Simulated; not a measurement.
**YAu: do energies and stresses tell the same story?**

Computed with DFT PBEsol, scalar-relativistic, plane waves, PAW.

Cutoff 420 eV; k points 12×12×12 on the computed 2-atom cell (Γ-centred); Gaussian smearing, width 0.10 eV; no spin polarisation.

Relaxed cell: Pm-3m, a = 3.550 Å, b = 3.550 Å, c = 3.550 Å, α = 90.00°, β = 90.00°, γ = 90.00°, 2 atoms in the primitive cell. Whether it is the stable form of this composition wasn't checked.

Energies at zero smearing and pressures from the stress tensor, at volumes with shape and atoms relaxed:
```
V (Å³/atom) E − E(first) (meV/atom) P (GPa)
     21.022                     0.00     6.87
     21.693                   -20.83     3.15
     22.364                   -27.27    -0.01
     23.035                   -21.45    -2.70
     23.706                    -5.22    -4.98
```

Q: Check P = −dE/dV between neighbouring volumes, and get the bulk modulus from the pressures alone.

A: With 1 eV/Å³ = 160.2 GPa:
```csv
middle V (Å³/atom),−ΔE/ΔV (GPa),mean P (GPa)
21.357,4.975,5.010
22.028,1.537,1.570
22.699,-1.389,-1.355
23.370,-3.877,-3.841
```

The two differ by 0.04 GPa at most. The mean of two end pressures misses the average over a step by about ΔV² P″/12, up to 0.05 GPa here; with that taken off 0.02 GPa remains. Around V = 22.364 Å³/atom, the two neighbours give B = −V ΔP/ΔV = 22.364 × 5.85 / 1.342 = 97.5 GPa, against B0 = 97.3 GPa from the Birch–Murnaghan fit of the energies.

Spin–orbit coupling is left out, which can shift energies with elements as heavy as these.

Wall-clock times with 2 atoms in the input, where recorded: PBEsol single point (5 runs), 2.6 to 15 s each; PBEsol cell relaxation, 12 s. They ran on one thread of Arm Neoverse V2. Launch command of the longest: `dft run input.yaml --threads 1 --pin off --max-ram 2560MiB --backend cpu --events-out ev --progress --plain --runs-dir out`. Each time covers all that its run computed. The hosts were shared with other jobs. The program was a development build.
